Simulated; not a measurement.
# EuMn2As2 (P-3m1): further runs

One crystal, EuMn2As2, is run at these levels: PBE; tasks: single point, relaxation of cell and atoms.

All numbers are computed with an electronic-structure code; they aren't measurements. Logs are shortened: lines on timing, memory, paths and dates and some standing lists are left out, and cuts for length are marked.

**1. The crystal as given**

The structure is trigonal, space group P-3m1 (No. 164). Conventional cell: a = 4.287 Å, b = 4.287 Å, c = 7.225 Å, α = 90.00°, β = 90.00°, γ = 120.00°. Around Eu (site symmetry -3m) lie 6 As at 3.11 Å. As (site symmetry 3m) is surrounded by 4 Mn at 2.60 to 2.62 Å. Mn (site symmetry 3m) is surrounded by 4 As at 2.60 to 2.62 Å.

**2. Single point, PBE, collinear spin, ferromagnetic start**

input.yaml

```yaml
crystal:
  lattice:
    - [4.287, 0.0, 0.0]
    - [-2.1435, 3.712650906, 0.0]
    - [0.0, 0.0, 7.225]
  atoms:
    - { symbol: Eu, position: [0.0, 0.0, 0.0], spin: 7.0 }
    - { symbol: As, position: [0.6666666667, 0.3333333333, 0.74] }
    - { symbol: As, position: [0.3333333333, 0.6666666667, 0.26] }
    - { symbol: Mn, position: [0.6666666667, 0.3333333333, 0.38], spin: 4.0 }
    - { symbol: Mn, position: [0.3333333333, 0.6666666667, 0.62], spin: 4.0 }
hamiltonian:
  xc: pbe
  pseudopotentials: { kind: paw }
magnetization:
  spin_polarized: true
kpoints:
  mp_grid: { grid: [7, 7, 4] }
scf:
  occupations: { method: gaussian, width: 0.011 }
output:
  forces: true
  stress: true
  eigenvalues: true
```

Potentials or basis: built-in PAW.

Command:

```
$ dft run input.yaml --threads 2 --pin off --max-ram 5632MiB --backend cpu --events-out ev --progress --plain --runs-dir out
```

What it wrote:

```text
Warning: RAYON_NUM_THREADS=2 ignored (pool sized by the plan → 2); use --threads N
Engine: dft, x86_64-unknown-linux-gnu
Pseudopotentials: kind: paw
Pseudopotential: Eu, paw, valence charge 17, recommended cutoff 420 eV (normal), Eu.paw
Pseudopotential: As, paw, valence charge 15, recommended cutoff 420 eV (normal), As.paw
Pseudopotential: Mn, paw, valence charge 15, recommended cutoff 420 eV (normal), Mn.paw
Functional definition: PBE
  parameter kappa = 0.804
  parameter beta = 0.06672455060314922
  exchange = pbe_x(kappa = kappa, mu = beta*pi^2/3)
  correlation = pbe_c(beta = beta)
Crystal: 5 atoms, lattice volume = 114.994 Å³
Basis set: ecut = 420 eV, 2251 PW (Γ), exchange–correlation on 60×60×100 points (8 copies of the dense FFT grid, shifted against one another)
Bands: 56, of which v1, the nominal top of the filled ones, is band 39 counted from 1 (38 counted from 0)
Symmetry: 12 space group operations
Space group: P-3m1 (ITA 164), of the structure as read, at distance tolerance 4.9e-5 Å
Magnetic group: BNS 164.85 (UNI 1315), of the structure as read, at distance tolerance 4.9e-5 Å
k-points: 28 of 196
Non-local potential: Eu, projectors of the file, l = 0: 3, l = 1: 2, l = 2: 2, l = 3: 3
Non-local potential: As, projectors of the file, l = 0: 2, l = 1: 2, l = 2: 3, l = 3: 1
Non-local potential: Mn, projectors of the file, l = 0: 3, l = 1: 2, l = 2: 3, l = 3: 1
PAW form: soft (Blöchl's): semilocal exchange-correlation on the pseudo side does not see the compensation charge
PAW one-centre angular grid: Eu, 590 points (default); XC on 64 Gauss nodes
PAW one-centre angular grid: As, 590 points (default); XC on 64 Gauss nodes
PAW one-centre angular grid: Mn, 590 points (default); XC on 64 Gauss nodes
Initial density: superposition of atomic densities (chi_scale 0.1, normalization cell)
Starting moments: Σ|m| = 15 μB on 3 of 5 sites
[... 40 lines left out ...]
SCF converged after 27 iterations
Magnetization: 15.5918 μB (46.2959 up, 30.7041 down)
Absolute magnetization: 15.8288 μB (∫|ρ↑−ρ↓|, with the PAW one-centre terms)
Spin contamination: 0.1644 ħ² per cell (⟨S²⟩ above its minimum at these occupations)
Per-site moments (μB) at R_I (Å): [(6.77390204723191, 1.2817328381193973), (-0.0350535629685849, 1.0729125000000002), (-0.03505356296858538, 1.0729125000000002), (3.9149479748275753, 1.0729125000000002), (3.914947974827575, 1.0729125000000002)]
Free energy (F): -26278.665684 eV
Harris-Foulkes:  -26278.665684 eV  (|F-HF|=9.62e-9)
Internal energy: -26278.665585 eV  (E = F + TS)
E sigma→0 (E₀):  -26278.665634 eV
Entropy (-TS):   -0.000099 eV (-0.020 meV/atom)
Fermi energy:    10.856093 eV
--- Per-component energies (eV) ---
  E_band       = -1063.318307
  E_kinetic    = 1159.794876
  E_local      = -10202.846614  (includes V_loc(G=0)·N_el)
  E_nonlocal   = -373.174671
  E_hartree    = 4684.891990
  E_xc         = -559.931678
  E_vxc        = -648.190918  (∫ρ·V_xc dr)
  E_paw        = -12666.936960  (= ΣΔE_a)
  E_vpaw       = -368.687797  (= ΣTr[D̂ρ^β])
  E_aug_tail   = -0.000005  (compensation charges beyond the density's cutoff)
  E_ewald      = -8320.462523
  E_smearing   = -0.000099  (= −TS)
  E_closure    = -0.000000  (closes the sum)
  Σ components = -26278.665684   (vs F -26278.665684, Δ=0.00e0)
--- Forces (eV/Å), atoms counted from 1 ---
  atom   1  Eu     0.00000000     0.00000000     0.00000000
  atom   2  As    -0.00000000     0.00000000    -0.10034161
  atom   3  As     0.00000000    -0.00000000     0.10034161
  atom   4  Mn     0.00000000     0.00000000    -0.23378690
  atom   5  Mn    -0.00000000    -0.00000000     0.23378690
  max |Σ_I F_I| component: 5.55e-17 eV/Å
--- Stress (GPa, compression-positive) ---
       -2.660476       0.000000       0.000000
        0.000000      -2.660476       0.000000
       -0.000000       0.000000      -1.796818
  P = ⅓ Tr σ = -2.3726 GPa (-23.726 kbar)
--- Band table (eV; the first three rows and the last of 56) ---
  k-point 0 ↑: bands = ["-70.7082", "-70.7026", "-39.4653", "-39.4653", "-39.4651", "-39.4460", "-39.4451", "-39.4451", "-30.4273", "-24.3052", "-24.3052", "-24.3052", "-24.3052", "-24.3043", "-24.3040", "-24.2942", "-24.2942", "-24.2940", "-24.2940", "-9.2419", "-9.1251", "-9.1251", "-0.7611", "0.2261", "5.8278", "6.9052", "6.9052", "6.9957", "6.9957", "7.0331", "7.8324", "7.8324", "8.3339", "8.4348", "8.4348", "10.2234", "10.3170", "10.3170", "10.3837", "10.3837", "10.5310", "10.5489", "10.5489", "10.5850", "11.7002", "11.8755", "12.0538", "12.0538", "12.5543", "13.0480", "13.1743", "13.1743", "14.2010", "14.2010", "16.2720", "16.2720"]
  k-point 1 ↑: bands = ["-70.7082", "-70.7026", "-39.4653", "-39.4653", "-39.4651", "-39.4460", "-39.4451", "-39.4451", "-30.4273", "-24.3053", "-24.3053", "-24.3052", "-24.3052", "-24.3043", "-24.3039", "-24.2942", "-24.2942", "-24.2940", "-24.2940", "-9.2424", "-9.1251", "-9.1251", "-0.6414", "0.0627", "5.9762", "6.8486", "6.8486", "7.0413", "7.0420", "7.0420", "7.8733", "7.8733", "8.3164", "8.4145", "8.4145", "10.1237", "10.3194", "10.3194", "10.4537", "10.4537", "10.5218", "10.5480", "10.5480", "10.5850", "10.8273", "11.7288", "11.7288", "12.3998", "13.0865", "13.2350", "13.2350", "13.3564", "14.6374", "14.6374", "16.3723", "16.3723"]
  k-point 2 ↑: bands = ["-70.7082", "-70.7026", "-39.4653", "-39.4653", "-39.4651", "-39.4460", "-39.4451", "-39.4451", "-30.4273", "-24.3053", "-24.3053", "-24.3051", "-24.3051", "-24.3044", "-24.3039", "-24.2941", "-24.2941", "-24.2941", "-24.2941", "-9.2430", "-9.1251", "-9.1251", "-0.3989", "-0.2220", "6.1408", "6.8112", "6.8112", "7.0360", "7.0701", "7.0701", "7.9141", "7.9141", "8.2994", "8.3934", "8.3934", "9.9653", "10.3203", "10.3203", "10.4705", "10.5427", "10.5427", "10.5590", "10.5590", "10.5850", "10.5980", "11.4420", "11.4420", "12.3977", "13.1323", "13.2282", "13.2282", "14.4756", "15.3927", "15.3927", "15.9326", "16.0510"]
  k-point 27 ↓: bands = ["-66.4328", "-66.4316", "-35.2955", "-35.2924", "-35.2647", "-35.2463", "-35.2420", "-35.2341", "-27.3545", "-24.3108", "-24.3107", "-24.3104", "-24.3096", "-24.3076", "-24.3075", "-24.3010", "-24.3010", "-24.3009", "-24.3009", "-6.9982", "-6.9329", "-6.9045", "0.2776", "0.4265", "6.8891", "6.9101", "7.7813", "7.9432", "8.5072", "8.5402", "10.6179", "11.0400", "11.0533", "11.2384", "11.7677", "12.0084", "12.1127", "12.5096", "12.6001", "13.2140", "14.1948", "14.2692", "14.8496", "15.0915", "15.0927", "15.1662", "15.2795", "15.3689", "15.4423", "15.9017", "16.2768", "16.4124", "16.8700", "16.9208", "17.9151", "17.9865"]
```

Run time: 16 s. Hardware: 2 threads of Intel Xeon 6975P-C (Granite Rapids), shared host; peak memory 0.84 GiB.

Results:

```yaml
Free_energy: -26278.6657 eV
Pressure: -2.4 GPa
Largest_force: 0.234 eV/Å
Band_gap_on_the_k_mesh: none (metal or under the smearing width)
Net_moment: 15.59 μB per cell
Absolute_moment: 15.83 μB per cell
Site_moments: Eu +6.77; As -0.04; Mn +3.91 μB
```

Forces in eV/Å, atoms in the order of the input:
```
Eu   0.000  0.000  0.000
As   0.000  0.000 -0.100
As   0.000  0.000  0.100
Mn   0.000  0.000 -0.234
Mn   0.000  0.000  0.234
```

Levels at points of the mesh, in eV from the Fermi level:
Spin up:
```
            k point  band 43  band 44  band 45  band 46  band 47  band 48  band 49  band 50
 (0.00, 0.00, 0.00)    -0.31    -0.27     0.84     1.02     1.20     1.20     1.70     2.19
(0.00, 0.00, -0.50)    -0.30    -0.27    -0.26     0.59     0.59     1.54     2.28     2.37
```
Spin down:
```
            k point  band 29  band 30  band 31  band 32  band 33  band 34
 (0.00, 0.00, 0.00)    -2.16    -2.07     0.10     0.10     1.00     1.31
(0.00, 0.00, -0.50)    -1.98    -1.98     0.30     0.30     1.02     1.02
```

Caveat: the magnetic or orbital state may not be the lowest; spin-orbit coupling is left out, which moves the levels of the heavy elements; without U or exact exchange the f levels are misplaced, which can close gaps and shift moments and volumes; only a ferromagnetic start was run, and an antiferromagnetic order may lie lower in energy.

**3. Relaxation of cell and atoms, PBE, collinear spin, ferromagnetic start**

input.yaml, as its differences from that of step 2:

```diff
@@ -19,3 +19,3 @@
 scf:
-  occupations: { method: gaussian, width: 0.011 }
+  occupations: { method: fermi_dirac, width: 0.05 }
 output:
@@ -23,2 +23,5 @@
   stress: true
-  eigenvalues: true
+relax:
+  f_tol: 0.01
+  max_steps: 40
+  cell: { stress_tol: 0.05 }
```

Potentials or basis: built-in PAW.

Command:

```
$ dft run input.yaml --threads 2 --pin off --max-ram 5632MiB --backend cpu --events-out ev --progress --plain --runs-dir out
```

What it wrote:

```text
Warning: RAYON_NUM_THREADS=2 ignored (pool sized by the plan → 2); use --threads N
Engine: dft, x86_64-unknown-linux-gnu
Pseudopotentials: kind: paw
Pseudopotential: Eu, paw, valence charge 17, recommended cutoff 420 eV (normal), Eu.paw
Pseudopotential: As, paw, valence charge 15, recommended cutoff 420 eV (normal), As.paw
Pseudopotential: Mn, paw, valence charge 15, recommended cutoff 420 eV (normal), Mn.paw
Functional definition: PBE
  parameter kappa = 0.804
  parameter beta = 0.06672455060314922
  exchange = pbe_x(kappa = kappa, mu = beta*pi^2/3)
  correlation = pbe_c(beta = beta)
Crystal: 5 atoms, lattice volume = 114.994 Å³
Basis set: ecut = 420 eV, 2251 PW (Γ), exchange–correlation on 60×60×100 points (8 copies of the dense FFT grid, shifted against one another)
Bands: 56, of which v1, the nominal top of the filled ones, is band 39 counted from 1 (38 counted from 0)
Symmetry: 12 space group operations
Space group: P-3m1 (ITA 164), of the structure as read, at distance tolerance 4.9e-5 Å
[... 241 lines left out ...]
  E_paw        = -12658.388436  (= ΣΔE_a)
  E_vpaw       = -356.788106  (= ΣTr[D̂ρ^β])
  E_aug_tail   = -0.000002  (compensation charges beyond the density's cutoff)
  E_ewald      = -8654.287825
  E_smearing   = -0.040846  (= −TS)
  E_closure    = 0.000000  (closes the sum)
  Σ components = -26279.049779   (vs F -26279.049779, Δ=0.00e0)
--- Forces (eV/Å), atoms counted from 1 ---
  atom   1  Eu     0.00000000    -0.00000000     0.00000000
  atom   2  As     0.00000000     0.00000000    -0.00246155
  atom   3  As    -0.00000000    -0.00000000     0.00246155
  atom   4  Mn     0.00000000     0.00000000     0.00125284
  atom   5  Mn    -0.00000000     0.00000000    -0.00125284
  max |Σ_I F_I| component: 3.47e-18 eV/Å
--- Stress (GPa, compression-positive) ---
       -0.035827      -0.000000       0.000000
       -0.000000      -0.035827       0.000000
        0.000000       0.000000      -0.022849
  P = ⅓ Tr σ = -0.0315 GPa (-0.315 kbar)
--- Relaxed structure (8 steps of the walk, 8 accepted, 1 SCFs on fresh bases) ---
  F+E_penalty+E_count = -26279.04977910 eV   max|allowed force component| = 2.462e-3 eV/Å   (the final SCF, on the basis selected at the relaxed cell)
  cell:  # Å, volume = 98.2192 Å³
    - [4.000462863702656, 2.4760474043390705e-34, -2.7280895937444748e-17]
    - [-2.000231431851328, 3.4645024668627435, 1.364044796872237e-17]
    - [-4.5977250559522356e-17, 4.554478345581395e-33, 7.086719597429221]
  atoms:
    - { symbol: Eu, position: [1.0845694480408346e-34, 1.4751894045525388e-35, 9.604005403331804e-20] }
    - { symbol: As, position: [0.6666666666666665, 0.33333333333333337, 0.7272325864913316] }
    - { symbol: As, position: [0.33333333333333337, 0.6666666666666667, 0.2727674135086684] }
    - { symbol: Mn, position: [0.6666666666666665, 0.33333333333333337, 0.3865488268289281] }
    - { symbol: Mn, position: [0.33333333333333337, 0.6666666666666667, 0.6134511731710718] }
```

Wall time 73 s (2 threads of Intel Xeon 6975P-C (Granite Rapids), shared host); peak memory 0.87 GiB.

Results:

* Free energy: -26279.0498 eV
* Relaxed volume: 19.64 Å³/atom
* Relaxed cell: a = 4.000 Å, b = 4.000 Å, c = 7.087 Å, α = 90.00°, β = 90.00°, γ = 120.00°
* Space group after relaxing (to 0.05 Å): P-3m1 (No. 164)
* Energy gained by relaxing: 72.0 meV/atom
* Ionic steps: 9
* Pressure after relaxing: 0.0 GPa
* Net moment: 12.02 μB per cell
* Absolute moment: 12.61 μB per cell
* Site moments: Eu +6.63; As -0.10; Mn +2.50 μB

Forces in eV/Å, atoms in the order of the input:
```
Eu   0.000  0.000  0.000
As   0.000  0.000 -0.002
As   0.000  0.000  0.002
Mn   0.000  0.000  0.001
Mn   0.000  0.000 -0.001
```

The path:
```
step  energy change (eV)  largest force (eV/Å)  volume (Å³)
   1              0.0000                0.1874       114.99
   2             -0.0966                0.4737       108.85
   3             -0.1717                1.0030        93.65
   4             -0.2672                0.5514       101.15
   5             -0.3444                0.2827        99.47
   6             -0.3626                0.0916        98.39
   7             -0.3644                0.0230        98.40
   8             -0.3646                0.0026        98.22
   9             -0.3599                0.0025        98.22
```

Final structure:
```xyz
5
Lattice="4.0005 0.0000 0.0000 -2.0002 3.4645 0.0000 0.0000 0.0000 7.0867" Properties=species:S:1:pos:R:3 pbc="T T T"
Eu    0.0000    0.0000    0.0000
As    2.0002    1.1548    5.1537
As    0.0000    2.3097    1.9330
Mn    2.0002    1.1548    2.7394
Mn    0.0000    2.3097    4.3474
```

Caveat: the magnetic or orbital state may not be the lowest; the plane-wave basis is chosen anew once the cell has moved, so the energies of steps on either side of that aren't comparable; spin-orbit coupling is left out, which moves the levels of the heavy elements; the volume moved by -15 % from the deposited cell, more than functionals usually miss; without U or exact exchange the f levels are misplaced, which can close gaps and shift moments and volumes; only a ferromagnetic start was run, and an antiferromagnetic order may lie lower in energy. The state reached can hang on the start; a lower one may exist.
